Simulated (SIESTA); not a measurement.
Ga2AsP:

```
As Ga P
1.0
     1.96511    1.13456    6.41726
    -1.96511    1.13456    6.41726
     0.00000   -2.26911    6.41726
As Ga P
1 2 1
Cartesian
  0.0000 0.0000 16.8466
  0.0000 0.0000 9.5779
  0.0000 0.0000 0.0471
  0.0000 0.0000 7.2190
```

The cell comes from a database or a generator and needn't be the stable form of this composition.

| Property | Result |
| --- | --- |
| Program | SIESTA 5.4.2 |
| Task | single point |
| Functional | PBE |
| Potentials or basis | PseudoDojo 0.4 standard (PBE files) |
| Basis | DZP (energy shift 0.003 Ry; two zetas on semicore shells) |
| Grid cutoff | 800 Ry |
| Energy shift | 0.003 Ry |
| k mesh | 8 × 8 × 8 |
| Occupations | fermi-dirac, width 0.05 eV |
| Spin | no spin polarisation |

On this cell: pressure 3.4 GPa; largest force 0.096 eV/Å; band gap on the k mesh 1.13 eV, direct.

The same run follows on a disturbed copy (atoms moved at random, drawn with an rms of 0.05 Å):

```xyz
4
Lattice="1.9651 1.1346 6.4173 -1.9651 1.1346 6.4173 0.0000 -2.2691 6.4173" Properties=species:S:1:pos:R:3 pbc="T T T"
As   -0.0222    0.0171   16.8435
Ga    0.0243   -0.0168    9.5634
Ga   -0.0413   -0.0171    0.0880
P    -0.0097   -0.0250    7.2245
```

Question: What does the disturbed cell give?

Answer: The energy moves by +7.8 meV/atom; pressure 3.4 GPa; largest force 0.703 eV/Å; band gap on the k mesh 0.88 eV, direct.

Forces on the atoms (eV/Å):
```
As   0.506 -0.388  0.296
Ga  -0.513  0.353  0.155
Ga   0.293 -0.049 -0.399
P   -0.287  0.084 -0.051
```

Stress tensor (GPa, compression positive):
```
 4.03 -0.35  0.34
-0.35  3.19 -0.33
 0.34 -0.33  3.12
```

Caveats: the basis of atomic orbitals isn't converged, which shifts pressures, moduli and gaps.

A k mesh can miss the band edges.

Time and hardware: two timed runs behind this (PBE single point; inputs of 4 atoms) needed 11 min of wall time each, on one thread of Arm Neoverse V2. Launch command of the longer: `siesta Ga2AsP.fdf > Ga2AsP.out 2>&1`. The hosts were shared with other jobs.
